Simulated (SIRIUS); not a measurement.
Crystal: CrB2.

```
Cr B
1.0
     2.97000    0.00000    0.00000
    -1.48500    2.57210    0.00000
     0.00000    0.00000    3.07000
Cr B
1 2
Cartesian
  0.0000 0.0000 0.0000
  1.4850 0.8574 1.5350
  0.0000 1.7147 1.5350
```

Base run:

| Item | Value |
| --- | --- |
| Program | SIRIUS 7.12.0 |
| Functional | PBEsol |
| Potentials or basis | PseudoDojo 0.4.1 PBE standard (scalar relativistic) |
| Cutoff | 1280 eV |
| Density cutoff | 5121 eV |
| k mesh | 7 × 7 × 6 |
| Occupations | fermi-dirac, width 0.05 eV |
| Spin | collinear spin, ferromagnetic start |
| Starting moments | [3.0, 0.0, 0.0] μB |

Its results: band gap on the k mesh none (metal or under the smearing width); pressure -9.7 GPa; net moment 1.30 μB per cell.

Question: The run is repeated on the same cell with these changes: k mesh from 7 × 7 × 6 to 5 × 5 × 5. What comes out?

Answer: Band gap on the k mesh none (metal or under the smearing width); pressure -11.3 GPa; net moment 1.14 μB per cell.

Caveats: some runs use coarse meshes; the potentials were made for another functional, which shifts forces and pressure; a cell with one magnetic atom can't hold antiferromagnetic order, which such compounds often take.

Run times: of two timed runs behind this (PBEsol single point; inputs of 3 atoms), the shorter needed 66 s of wall time and the longer 2.2 min, on one thread of Intel Xeon at 2.5 GHz (Skylake/Cascade Lake). The hosts were shared with other jobs.
